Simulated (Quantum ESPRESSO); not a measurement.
# AlAs (F-43m) in Quantum ESPRESSO: further runs, part 3 of 3

Quantum ESPRESSO 7.5. The steps go on from the part before.

## (4) Phonons, LDA

Input file pw.in:

```
&CONTROL
  calculation = 'scf'
  prefix = 'pwscf'
  outdir = './tmp'
  pseudo_dir = './pseudo'
  tprnfor = .true.
  tstress = .true.
  disk_io = 'low'
/
&SYSTEM
  ibrav = 0
  nat = 2
  ntyp = 2
  ecutwfc = 45
  ecutrho = 360
  nbnd = 9
  occupations = 'smearing'
  smearing = 'fd'
  degauss = 0.00367493
/
&ELECTRONS
  conv_thr = 4d-10
  electron_maxstep = 120
  mixing_beta = 0.5
/
ATOMIC_SPECIES
As    74.9216 as_lda_v1.uspp.F.UPF
Al    26.9815 al_lda_v1.uspp.F.UPF
CELL_PARAMETERS angstrom
   0.0000000000    2.8304000000    2.8304000000
   2.8304000000    0.0000000000    2.8304000000
   2.8304000000    2.8304000000    0.0000000000
ATOMIC_POSITIONS crystal
As     0.7500000000    0.7500000000    0.7500000000
Al     0.0000000000    0.0000000000    0.0000000000
K_POINTS automatic
6 6 6 1 1 1
```

Input file relax.in:

```
&CONTROL
  calculation = 'vc-relax'
  prefix = 'pwscf'
  outdir = './tmp'
  pseudo_dir = './pseudo'
  tprnfor = .true.
  tstress = .true.
  disk_io = 'low'
  nstep = 40
  forc_conv_thr = 0.0001
  etot_conv_thr = 1d-06
/
&SYSTEM
  ibrav = 0
  nat = 2
  ntyp = 2
  ecutwfc = 45
  ecutrho = 360
  nbnd = 9
  occupations = 'smearing'
  smearing = 'fd'
  degauss = 0.00367493
/
&ELECTRONS
  conv_thr = 4d-10
  electron_maxstep = 120
  mixing_beta = 0.5
/
&IONS
  ion_dynamics = 'bfgs'
/
&CELL
  cell_dynamics = 'bfgs'
  press = 0
  press_conv_thr = 0.2
/
ATOMIC_SPECIES
As    74.9216 as_lda_v1.uspp.F.UPF
Al    26.9815 al_lda_v1.uspp.F.UPF
CELL_PARAMETERS angstrom
   0.0000000000    2.8304000000    2.8304000000
   2.8304000000    0.0000000000    2.8304000000
   2.8304000000    2.8304000000    0.0000000000
ATOMIC_POSITIONS crystal
As     0.7500000000    0.7500000000    0.7500000000
Al     0.0000000000    0.0000000000    0.0000000000
K_POINTS automatic
6 6 6 1 1 1
```

Input file scf2.in:

```
&CONTROL
  calculation = 'scf'
  prefix = 'pwscf'
  outdir = './tmp'
  pseudo_dir = './pseudo'
  tprnfor = .true.
  tstress = .true.
  disk_io = 'low'
/
&SYSTEM
  ibrav = 0
  nat = 2
  ntyp = 2
  ecutwfc = 45
  ecutrho = 360
  nbnd = 9
  occupations = 'fixed'
/
&ELECTRONS
  conv_thr = 1d-13
  electron_maxstep = 120
  mixing_beta = 0.5
  startingpot = 'file'
  startingwfc = 'file'
/
ATOMIC_SPECIES
As    74.9216 as_lda_v1.uspp.F.UPF
Al    26.9815 al_lda_v1.uspp.F.UPF
CELL_PARAMETERS angstrom
   0.0000000000    2.8181335679    2.8181335679
   2.8181335679    0.0000000000    2.8181335679
   2.8181335679    2.8181335679    0.0000000000
ATOMIC_POSITIONS crystal
As     0.7500000000    0.7500000000    0.7500000000
Al     0.0000000000    0.0000000000    0.0000000000
K_POINTS automatic
6 6 6 1 1 1
```

Input file ph.in:

```
phonons of AlAs
&INPUTPH
  prefix = 'pwscf'
  outdir = './tmp'
  tr2_ph = 1d-16
  fildyn = 'dyn'
  niter_ph = 60
  alpha_mix(1) = 0.7
  epsil = .true.
/
0.0000000000 0.0000000000 0.0000000000
```

Input file dynmat.in:

```
&INPUT
  fildyn = 'dyn'
  asr = 'crystal'
  lperm = .true.
  filout = 'dynmat.disp'
  fileig = 'dynmat.eig'
/
```

Input file dynmat_lo.in:

```
&INPUT
  fildyn = 'dyn'
  asr = 'crystal'
  filout = 'dynmat_lo.disp'
  fileig = 'dynmat_lo.eig'
  q(1) = 0
  q(2) = 0
  q(3) = 1
/
```

Potentials or basis: GBRV 1.5 LDA.

On the command line:

```bash
$ OMP_NUM_THREADS=1 pw.x -in pw.in > pw.out
$ OMP_NUM_THREADS=1 pw.x -in relax.in > relax.out
$ OMP_NUM_THREADS=1 pw.x -in scf2.in > scf2.out
$ OMP_NUM_THREADS=1 ph.x -in ph.in > ph.out
$ OMP_NUM_THREADS=1 dynmat.x -in dynmat.in > dynmat.out
$ OMP_NUM_THREADS=1 dynmat.x -in dynmat_lo.in > dynmat_lo.out
```

pw.out:

```text
This program is part of the open-source Quantum ESPRESSO suite
     for quantum simulation of materials; please cite
[... 9 lines left out ...]
     --------------------
     sticks:   dense  smooth     PW     G-vecs:    dense   smooth      PW
     Sum        1417     703    223                35341    12387    2133

     Using Slab Decomposition

     bravais-lattice index     =            0
     lattice parameter (alat)  =       7.5642  a.u.
     unit-cell volume          =     306.0343 (a.u.)^3
     number of atoms/cell      =            2
     number of atomic types    =            2
     number of electrons       =         8.00
     number of Kohn-Sham states=            9
     kinetic-energy cutoff     =      45.0000  Ry
     charge density cutoff     =     360.0000  Ry
     scf convergence threshold =      4.0E-10
     mixing beta               =       0.5000
     number of iterations used =            8  plain     mixing
     Exchange-correlation= SLA  PZ   NOGX NOGC
                           (   1   1   0   0   0   0   0)

     celldm(1)=   7.564177  celldm(2)=   0.000000  celldm(3)=   0.000000
     celldm(4)=   0.000000  celldm(5)=   0.000000  celldm(6)=   0.000000

     crystal axes: (cart. coord. in units of alat)
               a(1) = (   0.000000   0.707107   0.707107 )
               a(2) = (   0.707107   0.000000   0.707107 )
               a(3) = (   0.707107   0.707107   0.000000 )

     reciprocal axes: (cart. coord. in units 2 pi/alat)
               b(1) = ( -0.707107  0.707107  0.707107 )
               b(2) = (  0.707107 -0.707107  0.707107 )
               b(3) = (  0.707107  0.707107 -0.707107 )

     PseudoPot. # 1 for As read from file:
     as_lda_v1.uspp.F.UPF
     Pseudo is Ultrasoft + core correction, Zval =  5.0
     Generated by new atomic code, or converted to UPF format
     Using radial grid of  875 points,  6 beta functions with:
                l(1) =   0
                l(2) =   0
                l(3) =   1
                l(4) =   1
                l(5) =   2
                l(6) =   2
     Q(r) pseudized with  8 coefficients,  rinner =    1.300   1.300   1.300
                                                       1.300   1.300

     PseudoPot. # 2 for Al read from file:
     al_lda_v1.uspp.F.UPF
     Pseudo is Ultrasoft + core correction, Zval =  3.0
     Generated by new atomic code, or converted to UPF format
     Using radial grid of  893 points,  3 beta functions with:
                l(1) =   0
                l(2) =   1
                l(3) =   2
     Q(r) pseudized with  8 coefficients,  rinner =    0.900   0.900   0.900
                                                       0.900   0.900

     atomic species   valence    mass     pseudopotential
     As                5.00    74.92160     As( 1.00)
     Al                3.00    26.98150     Al( 1.00)

     24 Sym. Ops. (no inversion) found

   Cartesian axes

     site n.     atom                  positions (alat units)
         1        As     tau(   1) = (   1.0606602   1.0606602   1.0606602  )
         2        Al     tau(   2) = (   0.0000000   0.0000000   0.0000000  )

     number of k points=    28  Fermi-Dirac smearing, width (Ry)=  0.0037
                       cart. coord. in units 2pi/alat
        k(    1) = (   0.0589256   0.0589256   0.0589256), wk =   0.0185185
        k(    2) = (   0.1767767   0.1767767  -0.0589256), wk =   0.0555556
        k(    3) = (   0.2946278   0.2946278  -0.1767767), wk =   0.0555556
        k(    4) = (  -0.2946278  -0.2946278   0.4124790), wk =   0.0555556
        k(    5) = (  -0.1767767  -0.1767767   0.2946278), wk =   0.0555556
        k(    6) = (  -0.0589256  -0.0589256   0.1767767), wk =   0.0555556
[... 20 lines left out ...]
        k(   27) = (   0.2946278   0.2946278   0.2946278), wk =   0.0185185
        k(   28) = (  -0.2946278  -0.2946278   0.8838835), wk =   0.0555556

     Dense  grid:    35341 G-vectors     FFT dimensions: (  45,  45,  45)

     Smooth grid:    12387 G-vectors     FFT dimensions: (  36,  36,  36)

     Initial potential from superposition of free atoms

     starting charge       7.9976, renormalised to       8.0000
     Starting wfcs are    8 randomized atomic wfcs +    1 random wfcs

     Self-consistent Calculation

     iteration #  1     ecut=    45.00 Ry     beta= 0.50
     Davidson diagonalization with overlap
     ethr =  1.00E-02,  avg # of iterations =  6.0

     Threshold (ethr) on eigenvalues was too large:
     Diagonalizing with lowered threshold

     Davidson diagonalization with overlap
     ethr =  8.50E-04,  avg # of iterations =  1.1

     total energy              =     -46.51054258 Ry
     estimated scf accuracy    <       0.06848477 Ry
[... 36 lines left out ...]
     iteration #  7     ecut=    45.00 Ry     beta= 0.50
     Davidson diagonalization with overlap
     ethr =  4.45E-10,  avg # of iterations =  3.7

     End of self-consistent calculation

          k = 0.0589 0.0589 0.0589 (  1528 PWs)   bands (ev):

    -7.2424   3.8113   4.5493   4.5493   7.0130   8.9635   8.9984   8.9984
    13.3271
[... 73 lines left out ...]
    -5.4014  -0.7309   2.1813   2.5010   6.2083   7.1673  14.0784  14.1949
    15.5686

          k =-0.5303 0.1768-0.0589 (  1565 PWs)   bands (ev):

    -5.6945  -0.2660   1.9820   2.6642   7.2100   8.5120  11.0304  12.9075
    14.8109

          k =-0.4125 0.0589 0.0589 (  1565 PWs)   bands (ev):
[... 51 lines left out ...]
    -5.7502  -0.7592   2.2988   3.4998   7.5858   9.2994  10.1582  12.6723
    13.9126

     the Fermi energy is     5.3708 ev

!    total energy              =     -46.51834205 Ry
     estimated scf accuracy    <          1.0E-10 Ry
     smearing contrib. (-TS)   =      -0.00000000 Ry
     internal energy E=F+TS    =     -46.51834205 Ry

     The total energy is F=E-TS. E is the sum of the following terms:
     one-electron contribution =       4.03487393 Ry
     hartree contribution      =       1.63983170 Ry
     xc contribution           =     -35.37176076 Ry
     ewald contribution        =     -16.82128693 Ry

     convergence has been achieved in   7 iterations

     Forces acting on atoms (cartesian axes, Ry/au):

     atom    1 type  1   force =    -0.00000000   -0.00000000   -0.00000000
     atom    2 type  2   force =     0.00000000    0.00000000    0.00000000

     Total force =     0.000000     Total SCF correction =     0.000000

     Computing stress (Cartesian axis) and pressure

          total   stress  (Ry/bohr**3)                   (kbar)     P=       -9.57
  -0.00006505  -0.00000000  -0.00000000           -9.57       -0.00       -0.00
  -0.00000000  -0.00006505  -0.00000000           -0.00       -9.57       -0.00
  -0.00000000  -0.00000000  -0.00006505           -0.00       -0.00       -9.57

=------------------------------------------------------------------------------=
   JOB DONE.
=------------------------------------------------------------------------------=
```

relax.out:

```text
This program is part of the open-source Quantum ESPRESSO suite
     for quantum simulation of materials; please cite
[... 9 lines left out ...]
     --------------------
     sticks:   dense  smooth     PW     G-vecs:    dense   smooth      PW
     Sum        1417     703    223                35341    12387    2133
[... 1447 lines left out ...]
   0.00000008  -0.00000000  -0.00000000            0.01       -0.00       -0.00
   0.00000000   0.00000008   0.00000000            0.00        0.01        0.00
   0.00000000   0.00000000   0.00000008            0.00        0.00        0.01

=------------------------------------------------------------------------------=
   JOB DONE.
=------------------------------------------------------------------------------=
```

scf2.out:

```text
This program is part of the open-source Quantum ESPRESSO suite
     for quantum simulation of materials; please cite
[... 9 lines left out ...]
     --------------------
     sticks:   dense  smooth     PW     G-vecs:    dense   smooth      PW
     Sum        1405     703    211                34717    12339    2109
[... 291 lines left out ...]
   0.00000008  -0.00000000  -0.00000000            0.01       -0.00       -0.00
  -0.00000000   0.00000008  -0.00000000           -0.00        0.01       -0.00
  -0.00000000  -0.00000000   0.00000008           -0.00       -0.00        0.01

=------------------------------------------------------------------------------=
   JOB DONE.
=------------------------------------------------------------------------------=
```

Results:

| Quantity | Value |
| --- | --- |
| Free energy | -632.9160 eV |
| Relaxed volume | 22.38 Å³/atom |
| Relaxed cell | a = 3.985 Å, b = 3.985 Å, c = 3.985 Å, α = 60.00°, β = 60.00°, γ = 60.00° |
| Space group after relaxing (to 0.05 Å) | F-43m (No. 216) |
| Pressure after relaxing | 0.0 GPa |
| Electronic dielectric tensor (diagonal) | 9.58 |
| Born charges (mean of the diagonal) | As -2.13; Al +2.13 e |
| Highest phonon frequency at Γ, LO-TO splitting left out | 360 cm⁻¹ |
| Static dielectric tensor (diagonal) | 11.52 |

Step by step:
| step | energy change (eV) | largest force (eV/Å) | pressure (GPa) | volume (Å³) |
| --- | --- | --- | --- | --- |
| 1 | 0.0000 | 0.0000 | -0.96 | 45.35 |
| 2 | -0.0011 | 0.0000 | -0.60 | 45.13 |
| 3 | -0.0017 | 0.0000 | -0.06 | 44.80 |
| 4 | -0.0017 | 0.0000 | 0.00 | 44.76 |

Final structure:
```
As Al
1.0
     0.00000    2.81813    2.81813
     2.81813    0.00000    2.81813
     2.81813    2.81813    0.00000
As Al
1 1
Direct
  0.75000 0.75000 0.75000
  0.00000 0.00000 0.00000
```

Phonon frequencies in cm⁻¹ (negative: imaginary):
```
              q point           frequencies
(0.000, 0.000, 0.000)  -6 -6 -6 360 360 360
```

Electronic dielectric tensor:
```
9.58 0.00 0.00
0.00 9.58 0.00
0.00 0.00 9.58
```

Born effective charge tensors (e):
atom 1, As
```
-2.13  0.00  0.00
 0.00 -2.13  0.00
 0.00  0.00 -2.13
```
atom 2, Al
```
2.13 0.00 0.00
0.00 2.13 0.00
0.00 0.00 2.13
```

Optical modes at Γ, degenerate ones joined, polar ones without the macroscopic field:
```tsv
cm⁻¹	components	symmetry	active in	IR intensity, summed ((D/Å)²/amu)
360	3	T2	IR and Raman	15.85
```

Zone-centre frequencies without and with the macroscopic field along z (cm⁻¹):
```tsv
	optical modes in rising order
without	360 360 360
with the field	360 360 395
```

Static dielectric tensor, electrons and zone-centre modes:
```
11.52  0.00  0.00
 0.00 11.52  0.00
 0.00  0.00 11.52
```

## (5) Overview

```csv
level,potentials or basis,cutoff (eV),form of the LDA correlation,pressure (GPa)
PBE,SSSP 1.3 efficiency PBE,748,-,0.0
PBE,SG15 PBE 1.2,1020,-,0.0
LDA,GBRV 1.5 LDA,612,PZ81,0.0
```

Alike in all rows: task phonons; no spin polarisation; cell relaxed; k mesh 6 × 6 × 6, shifted; smearing fermi-dirac 0.05 eV.

Absolute energies hang on the potentials; compare differences alone.

## (6) How close it comes

Step 2. Against the measured high-frequency dielectric constant of AlAs, 8.16 (a printed reference work, textbook), the calculated 9.60 is off by +17.6 %.

Step 3. Measured high-frequency dielectric constant of AlAs: 8.16 (a printed reference work, textbook). This calculation gives 9.67 (+18.5 %).

Step 4. A measured high-frequency dielectric constant of AlAs is 8.16 (a printed reference work, textbook); the calculated 9.58 misses it by +17.4 %.
